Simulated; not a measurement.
# Ni3N: properties at the relaxed cell

An exercise on one series of results from a longer session: the logs are not shown, and one member is left open.

Method: DFT PBE, scalar-relativistic, plane waves, PAW.

## The starting structure

It takes space group P6_322 (No. 182, hexagonal). Conventional cell: a = 4.616 Å, b = 4.616 Å, c = 4.301 Å, α = 90.00°, β = 90.00°, γ = 120.00°. Ni (site symmetry 2) is surrounded by 2 N at 1.88 Å. N (site symmetry 32) is surrounded by 6 Ni at 1.88 Å.

Coordinates:

```cif
data_structure
_symmetry_space_group_name_H-M 'P 1'
_symmetry_Int_Tables_number 1
_cell_length_a 4.6157
_cell_length_b 4.6157
_cell_length_c 4.3007
_cell_angle_alpha 90.000
_cell_angle_beta 90.000
_cell_angle_gamma 120.000
_cell_volume 79.35
loop_
_atom_site_label
_atom_site_type_symbol
_atom_site_fract_x
_atom_site_fract_y
_atom_site_fract_z
_atom_site_occupancy
Ni1 Ni 0.00000 0.66955 0.50000 1
Ni2 Ni 0.00000 0.33045 0.00000 1
Ni3 Ni 0.66955 0.66955 0.00000 1
Ni4 Ni 0.66955 0.00000 0.50000 1
Ni5 Ni 0.33045 0.33045 0.50000 1
Ni6 Ni 0.33045 0.00000 0.00000 1
N1 N 0.66667 0.33333 0.75000 1
N2 N 0.33333 0.66667 0.25000 1
```

It goes back to an entry of the Materials Project, which need not be the stable form.

This cell was relaxed beforehand with the same method: volume 9.92 Å³/atom, gap on the mesh none (metal).

The first run:

input.yaml

```yaml
crystal:
  lattice:
    - [4.6157037072, 0.0, 0.0]
    - [-2.3078518536, 3.9973166668, 0.0]
    - [0.0, 0.0, 4.3007404178]
  atoms:
    - { symbol: Ni, position: [0.0, 0.6695536738, 0.5] }
    - { symbol: Ni, position: [0.0, 0.3304463262, 0.0] }
    - { symbol: Ni, position: [0.6695536738, 0.6695536738, 0.0] }
    - { symbol: Ni, position: [0.6695536738, 0.0, 0.5] }
    - { symbol: Ni, position: [0.3304463262, 0.3304463262, 0.5] }
    - { symbol: Ni, position: [0.3304463262, 0.0, 0.0] }
    - { symbol: "N", position: [0.6666666667, 0.3333333333, 0.75] }
    - { symbol: "N", position: [0.3333333333, 0.6666666667, 0.25] }
basis:
  ecutwfc: 420
kpoints:
  mp_grid: { grid: [9, 9, 8] }
hamiltonian:
  xc: pbesol
scf:
  occupations: { method: gaussian, width: 0.1 }
output:
  forces: true
  stress: true
  eigenvalues: true
relax:
  adjacent_minimum: "off"
  f_tol: 0.005
  max_steps: 50
  cell: { stress_tol: 0.05 }
```

Started as:

```bash
dft run input.yaml --threads 2 --pin off --max-ram 5120MiB --backend cpu --events-out ev --progress --plain --runs-dir out
```

Steps of the session up to this table: Relaxing with PBEsol; Relaxing with PBE+D3(BJ); Relaxing with LDA.

One table of the session follows, with a row left open; its other results are not shown here.

It belongs to the step «Relaxed cells side by side». 

```
functional  a (Å)  b (Å)  c (Å)  volume (Å³/atom)
       PBE  4.616  4.616  4.301              9.92
    PBEsol      ?      ?      ?                 ?
PBE+D3(BJ)  4.571  4.571  4.257              9.63
       LDA  4.499  4.499  4.194              9.19
```

**Question.** Estimate the row for PBEsol.

**Answer.** a (Å): 4.546; b (Å): 4.546; c (Å): 4.239; volume (Å³/atom): 9.48. In the column «a (Å)» it lies between LDA (4.499) and PBE+D3(BJ) (4.571).

The final runs have no spin polarisation, so no magnetic state was tried and one may lie lower.

Wall-clock times with 8 atoms in the input, where recorded: PBE+D3(BJ) cell relaxation, 2.6 min; PBE cell relaxation, 3 min; LDA cell relaxation, 3 min; PBEsol cell relaxation, 3.1 min. They ran on 2 threads of Intel Xeon Platinum 8175M (Skylake/Cascade Lake). This isn't a like-for-like benchmark. The hosts were shared with other jobs. The program was a development build.
